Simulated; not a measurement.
# BaCoO3: relaxing cell and atoms

Aim: in BaCoO3, a database structure at a slightly changed volume, relax cell and atoms, then read levels, charges and fields where it ends.

The COD entry's cell or inner coordinates are ideal or old and differ from later refinements, so a difference from it is no clean test against experiment.

Computed, not measured: unnamed code, DFT, PBE, collinear spin, plane waves, PAW.

### 1 The cell

Symmetry: P6_3/mmc, No. 194, hexagonal system. Conventional cell: a = 5.589 Å, b = 5.589 Å, c = 4.819 Å, α = 90.00°, β = 90.00°, γ = 120.00°. O (site symmetry mm2) has 2 Co at 2.01 Å and 4 Ba at 2.79 to 2.90 Å as nearest neighbours. Ba (site symmetry -6m2) is surrounded by 12 O at 2.79 to 2.90 Å. Around Co (site symmetry -3m) lie 6 O at 2.01 Å.

The coordinates stand in the input below.

It starts from an earlier solution of the starting cell (checkpoint.read).

### 2 Relaxing

input.yaml reads:

```yaml
crystal:
  lattice:
    - [5.58921294, 0.0, 0.0]
    - [-2.79460647, 4.84039839, 0.0]
    - [0.0, 0.0, 4.81932136]
  atoms:
    - { symbol: O, position: [0.83333, 0.66666, 0.25] }
    - { symbol: O, position: [0.16667, 0.83333, 0.75] }
    - { symbol: O, position: [0.33334, 0.16667, 0.25] }
    - { symbol: O, position: [0.16667, 0.33334, 0.75] }
    - { symbol: O, position: [0.83333, 0.16667, 0.25] }
    - { symbol: O, position: [0.66666, 0.83333, 0.75] }
    - { symbol: Ba, position: [0.3333, 0.6667, 0.25] }
    - { symbol: Ba, position: [0.6666, 0.3333, 0.75] }
    - { symbol: Co, position: [0.0, 0.0, 0.0] }
    - { symbol: Co, position: [0.0, 0.0, 0.5] }
kpoints:
  mp_grid: { grid: [5, 5, 5], shift: [0, 0, 0] }
magnetization:
  spin_polarized: true
scf:
  occupations: { method: fermi_dirac, width: 0.0794 }
  lower_state_search: "off"
hamiltonian:
  pseudopotentials: { kind: paw }
  xc: pbe
basis:
  ecutwfc: 420
  fft_grid_basis: typed
relax:
  max_steps: 60
  cell: { p_target: 0.0 }
  f_tol: 0.03
output:
  forces: true
  stress: true
  eigenvalues: true
  bader: true
  populations: true
  elf: true
  write_potential: true
  volumetric_format: npy
  dos:
    e_range: [-12, 8]
    de: 0.05
    projected: { site_lists: { Ba: [Ba], Co: [Co], O: [O] } }
checkpoint:
  read: saved_state
```

Started as:

```
> dft run input.yaml --threads 2 --pin off --max-ram 4096MiB --backend cpu --events-out ev --progress --plain --runs-dir out
```

The log of the run:

```text
Warning: checkpoint.read: basis.xc_grid differs: saved 1, current 2 (points along each axis for each point of the dense box; where the key is left out runs that use forces, runs that use the stress, dielectric runs by a finite field, finite-displacement phonons, runs of phonons.displacement_patterns under a GGA or a meta-GGA, phonons by method: dfpt, dielectric runs by the response, runs on support functions, runs on PAW files under a meta-GGA or a hybrid on one, runs at kind: all_electron or under a hybrid on a GGA, runs under a text's formulas of a gradient, and runs on PAW files that evaluate rPW86 or Becke's exchange or LYP's correlation can take a finer level, which can go by the root key accuracy; a number is taken as typed: the saved number, typed, holds this deck to the state's level, where the deck is accepted there); the SCF iterates at this deck's level from the saved density; a trajectory continued from that state goes on on another energy surface; basis.xc_grid: 1, typed and accepted, keeps it on the saved one
Warning: RAYON_NUM_THREADS=2 ignored (pool sized by the plan → 2); use --threads N
band count auto-derived: 58 (N_el = 90.0; filled up to band 45; 55 by the electrons, moments and atoms)
Engine: dft, aarch64-unknown-linux-gnu
Pseudopotentials: kind: paw
Pseudopotential: O, paw, valence charge 6, recommended cutoff 420 eV (normal), O.paw
Pseudopotential: Ba, paw, valence charge 10, recommended cutoff 420 eV (normal), Ba.paw
Pseudopotential: Co, paw, valence charge 17, recommended cutoff 420 eV (normal), Co.paw
Functional definition: PBE
  parameter kappa = 0.804
  parameter beta = 0.06672455060314922
  exchange = pbe_x(kappa = kappa, mu = beta*pi^2/3)
  correlation = pbe_c(beta = beta)
Crystal: 10 atoms, lattice volume = 130.382 Å³
Basis set: ecut = 420 eV, 2573 PW (Γ), exchange–correlation on 80×80×72 points (8 copies of the dense FFT grid, shifted against one another)
Bands: 58, of which v1, the nominal top of the filled ones, is band 45 counted from 1 (44 counted from 0)
Symmetry: 4 space group operations
Space group: Ama2 (ITA 40), of the structure as read, at distance tolerance 5.1e-5 Å
k-points: 27 of 125 (time reversal used)
Non-local potential: O, projectors of the file, l = 0: 2, l = 1: 2, l = 2: 1
Non-local potential: Ba, projectors of the file, l = 0: 3, l = 1: 2, l = 2: 2, l = 3: 2
Non-local potential: Co, projectors of the file, l = 0: 3, l = 1: 2, l = 2: 3, l = 3: 1
PAW form: soft (Blöchl's): semilocal exchange-correlation on the pseudo side does not see the compensation charge
PAW one-centre angular grid: O, 110 points (default); XC on 64 Gauss nodes
PAW one-centre angular grid: Ba, 194 points (default); XC on 64 Gauss nodes
PAW one-centre angular grid: Co, 590 points (default); XC on 64 Gauss nodes
Initial density: read from a saved state, or passed on in memory by an earlier SCF of this step, an earlier step, the calling program or the single point that the run made first
Initial wavefunctions: pseudopotential atomic-orbital guess
Functional: x = pbe(κ = 0.804, μ = 0.2195149727645171), c = pbe(β = 0.06672455060314922)
iter 1 solved again at ethr=4.99e-5 eV; its pass at ethr=3.10e-3 eV (dr2=4.49e-2 eV) is discarded
SCF iter   1: F=—  HF=-25557.088874 eV  |F-HF|=—  |Δ(HF+E_count)|=         —  Δρ=1.30e-2 (↑1.30e-2 ↓1.24e-2)  dr2=4.48e-2  dr2_m=4.81e-2  M=1.983 μB ∫|m|=2.099 μB  β_m=0.30  ethr=4.99e-5  ⟨swp⟩=2.4  Hψ=18046  notcnv=0
preconditioner: auto → Kerker (q_TF=auto, 2.565 Å⁻¹)  [metal: Δε(μ)=0.015 eV  Ē_g=12.419 eV  σ=0.079 eV  W_gap=0.05  n_scr=26 (ndim 8)  ℏωp=28.0 eV  f_vac=0.006  D(μ)=5.18/eV (n_scr^D=46)]
spin=Collinear: Kerker preconditioning applied to the charge; magnetization (m = ρ↑ − ρ↓) channel mixes plain (no charge-response kernel on spin).
SCF iter   2: F=—  HF=-25557.444927 eV  |F-HF|=—  |Δ(HF+E_count)|=   3.56e-1  Δρ=9.20e-3 (↑9.20e-3 ↓8.92e-3)  dr2=2.12e-2  dr2_m=2.39e-2  M=1.984 μB ∫|m|=2.100 μB  β_m=0.60  ethr=4.98e-5  ⟨swp⟩=2.1  Hψ=6177  notcnv=0
SCF iter   3: F=—  HF=-25557.920403 eV  |F-HF|=—  |Δ(HF+E_count)|=   4.75e-1  Δρ=7.93e-3 (↑6.05e-3 ↓7.93e-3)  dr2=1.97e-1  dr2_m=1.88e-3  M=1.978 μB ∫|m|=2.093 μB  β_m=0.40  ethr=2.35e-5  ⟨swp⟩=2.1  Hψ=6269  notcnv=0  recentre
SCF iter   4: F=—  HF=-25557.924192 eV  |F-HF|=—  |Δ(HF+E_count)|=   3.79e-3  Δρ=5.33e-4 (↑4.76e-4 ↓5.33e-4)  dr2=3.09e-4  dr2_m=2.87e-5  M=1.983 μB ∫|m|=2.100 μB  β_m=0.48  ethr=2.35e-5  ⟨swp⟩=2.1  Hψ=6020  notcnv=0  defer=1
SCF iter   5: F=—  HF=-25557.925719 eV  |F-HF|=—  |Δ(HF+E_count)|=   1.53e-3  Δρ=2.84e-4 (↑1.80e-4 ↓2.84e-4)  dr2=1.75e-4  dr2_m=7.95e-6  M=1.983 μB ∫|m|=2.100 μB  β_m=0.73  ethr=3.43e-7  ⟨swp⟩=2.7  Hψ=5916  notcnv=0  defer=1
SCF iter   6: F=—  HF=-25557.925808 eV  |F-HF|=—  |Δ(HF+E_count)|=   8.82e-5  Δρ=7.88e-5 (↑5.43e-5 ↓7.88e-5)  dr2=2.10e-5  dr2_m=7.13e-7  M=1.983 μB ∫|m|=2.099 μB  β_m=0.66  ethr=1.94e-7  ⟨swp⟩=1.5  Hψ=4114  notcnv=0  defer=1
SCF iter   7: F=—  HF=-25557.923782 eV  |F-HF|=—  |Δ(HF+E_count)|=   2.03e-3  Δρ=4.34e-5 (↑4.34e-5 ↓4.22e-5)  dr2=8.85e-6  dr2_m=2.25e-7  M=1.983 μB ∫|m|=2.100 μB  β_m=0.61  ethr=2.34e-8  ⟨swp⟩=2.0  Hψ=5388  notcnv=0  defer=1
SCF iter   8: F=—  HF=-25557.923783 eV  |F-HF|=—  |Δ(HF+E_count)|=   6.11e-7  Δρ=4.07e-5 (↑4.07e-5 ↓4.01e-5)  dr2=7.28e-6  dr2_m=7.39e-8  M=1.983 μB ∫|m|=2.100 μB  β_m=0.81  ethr=9.83e-9  ⟨swp⟩=1.2  Hψ=3048  notcnv=0  defer=1
SCF iter   9: F=—  HF=-25557.923783 eV  |F-HF|=—  |Δ(HF+E_count)|=   2.68e-7  Δρ=2.13e-5 (↑1.98e-5 ↓2.13e-5)  dr2=2.03e-6  dr2_m=2.64e-8  M=1.983 μB ∫|m|=2.100 μB  β_m=0.62  ethr=8.09e-9  ⟨swp⟩=1.2  Hψ=3048  notcnv=0  defer=1
SCF iter  10: F=-25557.923783 eV  HF=-25557.923783 eV  |F-HF|=4.17e-9  |Δ(HF+E_count)|=   2.46e-7  Δρ=6.56e-6 (↑2.88e-6 ↓6.56e-6)  dr2=6.87e-8  dr2_m=7.32e-9  M=1.983 μB ∫|m|=2.100 μB  ethr=1.11e-10  ⟨swp⟩=11.4  Hψ=23878  notcnv=0
SCF 1 converged in 10 iterations: F = -25557.923783 eV  dr2 = 6.87e-8
relax step   1: F+E_penalty+E_count = -25557.92378260 eV  Δ(F+E_penalty+E_count) = +0.000e0 eV  max|allowed force component| = 2.855e0 eV/Å  Δτ_max = 0.0000 Å  P = -7.345 GPa  Ω = 130.382 Å³  (10 SCF iters, dr2 threshold 1.00e-7 eV, accepted)
Crystal: 10 atoms, lattice volume = 145.412 Å³
Basis set: ecut = 420 eV, 2837 PW (Γ), exchange–correlation on 80×80×72 points (8 copies of the dense FFT grid, shifted against one another)
Initial density: handed on by an earlier stage of this run
Initial wavefunctions: those handed on with the density
SCF iter   1: F=—  HF=-25559.347452 eV  |F-HF|=—  |Δ(HF+E_count)|=         —  Δρ=2.70e-2 (↑2.60e-2 ↓2.70e-2)  dr2=3.01e0  dr2_m=2.65e-2  M=1.997 μB ∫|m|=2.122 μB  β_m=0.30  ethr=3.10e-3  ⟨swp⟩=5.9  Hψ=15526  notcnv=0  defer=72
preconditioner: auto → Kerker (q_TF=auto, 2.519 Å⁻¹)  [metal: Δε(μ)=0.009 eV  Ē_g=12.241 eV  σ=0.079 eV  W_gap=0.03  n_scr=44 (ndim 8)  ℏωp=26.5 eV  f_vac=0.026  D(μ)=5.15/eV (n_scr^D=44)]
spin=Collinear: Kerker preconditioning applied to the charge; magnetization (m = ρ↑ − ρ↓) channel mixes plain (no charge-response kernel on spin).
SCF iter   2: F=—  HF=-25559.120319 eV  |F-HF|=—  |Δ(HF+E_count)|=   2.27e-1  Δρ=1.98e-2 (↑1.62e-2 ↓1.98e-2)  dr2=8.81e-1  dr2_m=3.03e-2  M=1.986 μB ∫|m|=2.100 μB  β_m=0.26  ethr=3.10e-3  ⟨swp⟩=2.0  Hψ=4709  notcnv=0  defer=136
SCF iter   3: F=—  HF=-25559.053692 eV  |F-HF|=—  |Δ(HF+E_count)|=   6.66e-2  Δρ=9.24e-3 (↑9.24e-3 ↓7.64e-3)  dr2=1.31e-1  dr2_m=1.08e-2  M=1.992 μB ∫|m|=2.112 μB  β_m=0.42  ethr=9.79e-4  ⟨swp⟩=2.0  Hψ=4718  notcnv=0  defer=140
SCF iter   4: F=—  HF=-25559.059834 eV  |F-HF|=—  |Δ(HF+E_count)|=   6.14e-3  Δρ=3.33e-3 (↑3.05e-3 ↓3.33e-3)  dr2=2.44e-2  dr2_m=2.46e-3  M=1.991 μB ∫|m|=2.111 μB  β_m=0.58  ethr=1.45e-4  ⟨swp⟩=2.0  Hψ=5920  notcnv=0  defer=140
SCF iter   5: F=—  HF=-25559.061043 eV  |F-HF|=—  |Δ(HF+E_count)|=   1.21e-3  Δρ=6.54e-4 (↑5.47e-4 ↓6.54e-4)  dr2=3.20e-3  dr2_m=3.78e-5  M=1.991 μB ∫|m|=2.111 μB  β_m=0.70  ethr=2.72e-5  ⟨swp⟩=2.6  Hψ=5338  notcnv=0  defer=140
SCF iter   6: F=—  HF=-25559.060743 eV  |F-HF|=—  |Δ(HF+E_count)|=   3.01e-4  Δρ=3.89e-4 (↑3.70e-4 ↓3.89e-4)  dr2=9.23e-4  dr2_m=5.59e-6  M=1.992 μB ∫|m|=2.111 μB  β_m=0.85  ethr=3.56e-6  ⟨swp⟩=2.2  Hψ=4506  notcnv=0  defer=140
SCF iter   7: F=—  HF=-25559.060793 eV  |F-HF|=—  |Δ(HF+E_count)|=   5.03e-5  Δρ=3.01e-4 (↑1.79e-4 ↓3.01e-4)  dr2=2.64e-4  dr2_m=1.04e-5  M=1.992 μB ∫|m|=2.111 μB  β_m=0.84  ethr=1.03e-6  ⟨swp⟩=2.0  Hψ=4693  notcnv=0  defer=140
SCF iter   8: F=—  HF=-25559.060806 eV  |F-HF|=—  |Δ(HF+E_count)|=   1.30e-5  Δρ=1.54e-4 (↑1.36e-4 ↓1.54e-4)  dr2=1.24e-4  dr2_m=1.40e-6  M=1.992 μB ∫|m|=2.111 μB  β_m=0.68  ethr=2.93e-7  ⟨swp⟩=2.0  Hψ=4991  notcnv=0  defer=140
SCF iter   9: F=—  HF=-25559.060798 eV  |F-HF|=—  |Δ(HF+E_count)|=   7.52e-6  Δρ=6.48e-5 (↑6.48e-5 ↓5.64e-5)  dr2=1.31e-5  dr2_m=8.28e-8  M=1.992 μB ∫|m|=2.111 μB  β_m=0.79  ethr=1.38e-7  ⟨swp⟩=2.2  Hψ=4766  notcnv=0  defer=140
SCF iter  10: F=—  HF=-25559.060800 eV  |F-HF|=—  |Δ(HF+E_count)|=   2.05e-6  Δρ=2.21e-5 (↑2.17e-5 ↓2.21e-5)  dr2=1.98e-6  dr2_m=7.35e-8  M=1.992 μB ∫|m|=2.111 μB  β_m=0.86  ethr=1.45e-8  ⟨swp⟩=2.5  Hψ=5098  notcnv=0  defer=140
SCF iter  11: F=—  HF=-25559.060801 eV  |F-HF|=—  |Δ(HF+E_count)|=   8.87e-7  Δρ=3.60e-5 (↑2.57e-5 ↓3.60e-5)  dr2=4.65e-6  dr2_m=4.58e-8  M=1.992 μB ∫|m|=2.111 μB  β_m=0.70  ethr=1.11e-9  ⟨swp⟩=19.7  Hψ=31232  notcnv=0  recentre
SCF iter  12: F=-25559.060801 eV  HF=-25559.060801 eV  |F-HF|=1.47e-7  |Δ(HF+E_count)|=   4.60e-7  Δρ=8.85e-6 (↑7.28e-6 ↓8.85e-6)  dr2=4.89e-7  dr2_m=1.53e-8  M=1.992 μB ∫|m|=2.111 μB  ethr=1.11e-9  ⟨swp⟩=9.3  Hψ=24065  notcnv=0
SCF 2 converged in 12 iterations: F = -25559.060801 eV  dr2 = 4.89e-7
relax step   2: F+E_penalty+E_count = -25559.06080066 eV  Δ(F+E_penalty+E_count) = -1.137e0 eV  max|allowed force component| = 9.438e-1 eV/Å  Δτ_max = 0.1752 Å  P = -10.483 GPa  Ω = 145.412 Å³  energy of the carried Pulay correction = -5.118e-2 eV  (12 SCF iters, dr2 threshold 1.00e-6 eV, accepted)
Crystal: 10 atoms, lattice volume = 136.592 Å³
Basis set: ecut = 420 eV, 2693 PW (Γ), exchange–correlation on 80×80×72 points (8 copies of the dense FFT grid, shifted against one another)
iter 1 solved again at ethr=4.13e-4 eV; its pass at ethr=3.10e-3 eV (dr2=3.72e-1 eV) is discarded
SCF iter   1: F=—  HF=-25559.513859 eV  |F-HF|=—  |Δ(HF+E_count)|=         —  Δρ=1.12e-2 (↑7.91e-3 ↓1.12e-2)  dr2=3.81e-1  dr2_m=8.25e-3  M=1.991 μB ∫|m|=2.089 μB  β_m=0.30  ethr=4.13e-4  ⟨swp⟩=2.1  Hψ=16590  notcnv=0
preconditioner: auto → Kerker (q_TF=auto, 2.545 Å⁻¹)  [metal: Δε(μ)=0.015 eV  Ē_g=12.493 eV  σ=0.079 eV  W_gap=0.05  n_scr=32 (ndim 8)  ℏωp=27.3 eV  f_vac=0.010  D(μ)=5.15/eV (n_scr^D=46)]
spin=Collinear: Kerker preconditioning applied to the charge; magnetization (m = ρ↑ − ρ↓) channel mixes plain (no charge-response kernel on spin).
SCF iter   2: F=—  HF=-25559.486552 eV  |F-HF|=—  |Δ(HF+E_count)|=   2.73e-2  Δρ=5.04e-3 (↑4.54e-3 ↓5.04e-3)  dr2=6.43e-2  dr2_m=2.17e-3  M=1.983 μB ∫|m|=2.081 μB  β_m=0.26  ethr=4.13e-4  ⟨swp⟩=2.0  Hψ=4164  notcnv=0
SCF iter   3: F=—  HF=-25559.479673 eV  |F-HF|=—  |Δ(HF+E_count)|=   6.88e-3  Δρ=1.91e-3 (↑1.91e-3 ↓1.77e-3)  dr2=6.89e-3  dr2_m=1.36e-3  M=1.986 μB ∫|m|=2.085 μB  β_m=0.48  ethr=7.14e-5  ⟨swp⟩=2.0  Hψ=4467  notcnv=0
SCF iter   4: F=—  HF=-25559.480950 eV  |F-HF|=—  |Δ(HF+E_count)|=   1.28e-3  Δρ=1.14e-3 (↑5.58e-4 ↓1.14e-3)  dr2=1.97e-3  dr2_m=3.24e-4  M=1.986 μB ∫|m|=2.086 μB  β_m=0.72  ethr=7.66e-6  ⟨swp⟩=2.0  Hψ=5560  notcnv=0
SCF iter   5: F=—  HF=-25559.481545 eV  |F-HF|=—  |Δ(HF+E_count)|=   5.95e-4  Δρ=9.62e-4 (↑5.37e-4 ↓9.62e-4)  dr2=2.31e-3  dr2_m=6.55e-5  M=1.987 μB ∫|m|=2.086 μB  β_m=0.77  ethr=2.19e-6  ⟨swp⟩=2.2  Hψ=5012  notcnv=0
SCF iter   6: F=—  HF=-25559.481350 eV  |F-HF|=—  |Δ(HF+E_count)|=   1.95e-4  Δρ=2.17e-4 (↑2.08e-4 ↓2.17e-4)  dr2=1.92e-4  dr2_m=4.19e-7  M=1.987 μB ∫|m|=2.086 μB  β_m=0.88  ethr=2.19e-6  ⟨swp⟩=2.0  Hψ=3718  notcnv=0
SCF iter   7: F=—  HF=-25559.481346 eV  |F-HF|=—  |Δ(HF+E_count)|=   3.69e-6  Δρ=1.77e-4 (↑1.28e-4 ↓1.77e-4)  dr2=9.40e-5  dr2_m=1.88e-6  M=1.987 μB ∫|m|=2.086 μB  β_m=0.83  ethr=2.13e-7  ⟨swp⟩=2.0  Hψ=3222  notcnv=0
SCF iter   8: F=—  HF=-25559.481337 eV  |F-HF|=—  |Δ(HF+E_count)|=   8.73e-6  Δρ=4.61e-5 (↑2.93e-5 ↓4.61e-5)  dr2=4.94e-6  dr2_m=1.20e-7  M=1.987 μB ∫|m|=2.085 μB  β_m=0.83  ethr=1.04e-7  ⟨swp⟩=2.0  Hψ=4192  notcnv=0
SCF iter   9: F=—  HF=-25559.481337 eV  |F-HF|=—  |Δ(HF+E_count)|=   4.31e-8  Δρ=3.23e-5 (↑2.28e-5 ↓3.23e-5)  dr2=3.06e-6  dr2_m=4.18e-8  M=1.987 μB ∫|m|=2.085 μB  β_m=0.73  ethr=1.11e-9  ⟨swp⟩=16.4  Hψ=28841  notcnv=0
iter 10 did not close the SCF: its close was put off until two iterations running show no level that it waits for move by more than its bar (scf_convergence_deferred on its scf_iter line)
```

[end of part 1 of 2]

Cost: the run behind this (10 atoms in its input) took 6.2 min on 2 threads of Arm Neoverse V1, with a peak memory of 0.62 GiB. The host was shared with other jobs. The program was a development build.
